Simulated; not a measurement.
**PbAu2**

**What was measured.** “Temperature - Pressure phase diagram of the cubic Laves phase Au2Pb”, 2015, arxiv:1512.02200 reports, for a bulk crystal of PbAu2 at 300 K: lattice constant a 7.9141 ± 0.0002 Å.

Level of theory: DFT, PBE, scalar-relativistic, no spin polarisation; plane waves to 420 eV with PAW datasets, 6×6×6 k-mesh, Gaussian smearing of 0.05 eV. The datasets are the program's generated set soft_2.

```
CELL_PARAMETERS angstrom
0.00000 4.05537 4.05537
4.05537 0.00000 4.05537
4.05537 4.05537 0.00000
ATOMIC_POSITIONS crystal
Pb 0.50000 0.50000 0.50000
Pb 0.75000 0.75000 0.75000
Au 0.12500 0.12500 0.12500
Au 0.62500 0.12500 0.12500
Au 0.12500 0.12500 0.62500
Au 0.12500 0.62500 0.12500
```

The chain of runs began from a cell as deposited in COD, expanded in volume.

The cell above was scaled in volume, its shape and atoms being fixed by the lattice's symmetry. Energies are counted from the cell above.

Cell and atoms are those of this level's equilibrium.

```tsv
V (Å³/atom)	ΔE (meV/atom)	P from the stress (GPa)
21.009	20.80	5.77
21.342	10.66	4.00
21.787	2.59	1.89
22.232	0.00	0.06
22.676	2.17	-1.53
23.121	8.41	-2.91
23.788	24.27	-4.68
24.455	46.80	-6.15
```

Question: Do the energies and the pressures agree? Compare −ΔE/ΔV between neighbouring points (1 meV/Å³ = 0.1602 GPa) with the mean of their pressures.

Answer: 
| interval (Å³/atom) | −ΔE/ΔV (GPa) | mean P (GPa) |
| --- | --- | --- |
| 21.01 to 21.34 | 4.9 | 4.9 |
| 21.34 to 21.79 | 2.9 | 2.9 |
| 21.79 to 22.23 | 0.9 | 1.0 |
| 22.23 to 22.68 | -0.8 | -0.7 |
| 22.68 to 23.12 | -2.2 | -2.2 |
| 23.12 to 23.79 | -3.8 | -3.8 |
| 23.79 to 24.45 | -5.4 | -5.4 |
They differ by 0.05 GPa at most.

Question: What do the two routes give for V0, B0 and B0′?

Answer: A third-order Birch–Murnaghan fit of the energies: V0 = 22.24 Å³/atom, B0 = 85 GPa, B0′ = 6.0. A polynomial of P in ln V, with B = −dP/d ln V at P = 0: V0 = 22.25 Å³/atom, B0 = 85 GPa, B0′ = 5.9.

Gaps on the mesh from the smallest volume to the largest (eV): metal, metal, metal, metal, metal, metal, 0.05, 0.10.

B0·V0 = 85.1 GPa × 22.24 Å³ = 11.81 eV/atom sets the scale: near the minimum ΔE ≈ ½ B0 V0 x², with x = V/V0 − 1, and a pressure of 0.9 GPa squeezes the volume by about 1 %. At the ends of the curve: x = −5.6 % predicts 18.2 meV/atom and the run gives 20.8; x = +9.9 % predicts 58.3 meV/atom and the run gives 46.8. The curve is steeper than the parabola on the compressed side and flatter on the expanded side: the bulk modulus rises with pressure.

**Against experiment.** Against the measured lattice constant a of PbAu2, 7.9141 Å (300 K; “Temperature - Pressure phase diagram of the cubic Laves phase Au2Pb”, 2015, arxiv:1512.02200), the calculated 8.111 Å is off by +2.5 %. The calculation is for a static lattice, without zero-point motion or thermal expansion.

No spin–orbit coupling, a notable omission for heavy elements.

Run times: 8 of the runs behind this (PBE single point; inputs of 6 atoms) needed 1.6 to 19 s of wall time each (median 1.8 s), on 4 threads of Arm Neoverse V2. Launch command: `dft run input.yaml --threads 4 --pin off --max-ram 7168MiB --backend cpu --events-out ev --progress --plain --runs-dir out`. The hosts were shared, and the program was a development build.
